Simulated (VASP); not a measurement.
Input of a VASP 6.6.1 run:

The input INCAR:

```
SYSTEM = SiO2
PREC     = Accurate       ! precision mode
ENCUT    = 600            ! plane-wave cutoff, eV
EDIFF    = 1E-7           ! SCF threshold, eV
ISMEAR   = 0              ! smearing method
SIGMA    = 0.03           ! smearing width, eV
LREAL    = .False.        ! projectors in reciprocal space
LASPH    = .True.         ! aspherical terms in the spheres
NELM     = 80             ! most SCF steps
ALGO     = Normal         ! electronic algorithm
ISIF     = 3              ! what is computed and relaxed
LWAVE    = .False.        ! write WAVECAR
LCHARG   = .False.        ! write CHGCAR
GGA      = PS             ! functional
IBRION   = 2              ! ionic algorithm
NSW      = 90             ! ionic steps
EDIFFG   = -0.005         ! ionic threshold
KPAR     = 4
```

File KPOINTS:

```
Automatic mesh
0
Gamma
  6 6 5
  0 0 0
```

POSCAR

```
SiO2                                    
1.0
    4.9492615053     -0.0000000000     -0.0000000000
   -2.4746307526      4.2861861935      0.0000000000
    0.0000000000     -0.0000000000      5.4445955816
  Si              O             
     3     6
Direct
     0.5302024311893215    0.0000000000000000    0.3333333332999970
     0.0000000000000000    0.5302024311893215    0.6666666667000030
     0.4697975688106786    0.4697975688106786    0.0000000000000000
     0.1450747731677078    0.4128081044749498    0.8815117623100620
     0.5871918955250506    0.7322666686927581    0.2148450956100592
     0.2677333313072417    0.8549252268322921    0.5481784290100650
     0.4128081044749496    0.1450747731677079    0.1184882376899378
     0.7322666686927580    0.5871918955250502    0.7851549043899410
     0.8549252268322924    0.2677333313072419    0.4518215709899349
```

Potentials or basis: VASP PAW PBE potentials, release 64 (Si, O).

Command:

```bash
$ cat potpaw_PBE.64/Si/POTCAR potpaw_PBE.64/O/POTCAR > POTCAR
$ mpirun -np 4 vasp_std > vasp.out
```

Question: Estimate the band gap on the k mesh.

Answer: 5.71 eV, indirect (least direct gap 6.02 eV).

Forces on the atoms (eV/Å):
```
Si   0.002  0.000  0.000
Si  -0.001  0.002  0.000
Si  -0.001 -0.002  0.000
O    0.002 -0.004  0.001
O    0.003  0.004  0.001
O   -0.005  0.001  0.001
O   -0.005 -0.001 -0.001
O    0.002  0.004 -0.001
O    0.003 -0.004 -0.001
```

Caveat: the PAW data sets were made with another functional, which shifts forces and pressure a little; an odd mesh through Γ misses points on the zone boundary, where band edges often lie.

Cost: the PBEsol cell relaxation behind this (9 atoms in its input) took 33 s of wall time on 4 MPI ranks of Intel Xeon 6975P-C (Granite Rapids). The host was shared with other jobs.
